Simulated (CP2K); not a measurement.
Runs of CP2K 2026.2 on GeSe. The structure is orthorhombic, space group Pnma (No. 62). The conventional cell has a = 10.790 Å, b = 3.820 Å, c = 4.380 Å, α = 90.00°, β = 90.00°, γ = 90.00°. Around Se (site symmetry m) lie 3 Ge at 2.54 to 2.58 Å. Around Ge (site symmetry m) lie 3 Se at 2.54 to 2.58 Å. 

```csv
level,potentials or basis,smearing,EPS_DEFAULT,NGRIDS,points a segment of the path (NPOINTS),bands added on the path,CUTOFF of the grids,gap on the mesh (eV),pressure (GPa),largest force (eV/Å)
TB-mBJ,"POTENTIAL_UZH Se GTH-PBE-q6, Ge GTH-PBE-q4; TZVP-MOLOPT-PBE-GTH basis",fermi-dirac 0.05 eV,1.0E-10,5,6,6,675 Ry,0.84,-,-
PBEsol,"POTENTIAL_UZH Se GTH-PBE-q6, Ge GTH-PBE-q4; TZVP-MOLOPT-PBE-GTH basis",fermi-dirac 0.05 eV,1.0E-9,4,8,2,450 Ry,0.54,2.1,(a)
PBE,"POTENTIAL_UZH Se GTH-PBE-q6, Ge GTH-PBE-q4; TZVP-MOLOPT-PBE-GTH basis",fermi-dirac 0.0259 eV,1.0E-10,4,10,6,450 Ry,0.63,3.9,0.33
r2SCAN,"POTENTIAL_UZH Se GTH-SCAN-q6, Ge GTH-SCAN-q4; TZVP-MOLOPT-SCAN-GTH basis",fermi-dirac 0.05 eV,1.0E-10,5,10,2,675 Ry,(c),0.5,(b)
LDA,"GTH_POTENTIALS Se GTH-PADE-q6, Ge GTH-PADE-q4; TZVP-MOLOPT-PBE-GTH basis",fermi-dirac 0.0259 eV,1.0E-9,4,8,2,450 Ry,(d),-1.5,0.18
```

Alike in all rows: task band structure; no spin polarisation; cell as given; k mesh 3 × 7 × 6.

Task: Estimate the missing entries.

Result: (a) 0.41; (b) 0.32; (c) 0.80; (d) 0.55.

Caveats: the basis of atomic orbitals isn't converged, which shifts pressures, moduli and gaps; the potentials were made for another functional, which shifts forces and pressure (some runs); this is a model potential without an energy functional, so only levels have meaning (some runs).

A k mesh can miss the band edges, and the runs leave out spin-orbit coupling on Ge, Se.

Wall time of the runs with 8 atoms in the input: LDA band structure, 28 s; PBEsol band structure, 31 s; PBE band structure, 34 s; r2SCAN band structure, 62 s; TB-mBJ band structure, 93 s. They ran on 3 MPI ranks of Intel Xeon Platinum 8375C (Ice Lake). Launch command: `OMP_NUM_THREADS=1 mpirun -n 3 cp2k.psmp -i gese_bands.inp -o gese_bands.out`. The times give a sense of scale, and aren't a controlled comparison. The hosts were shared with other jobs, which can slow a run.
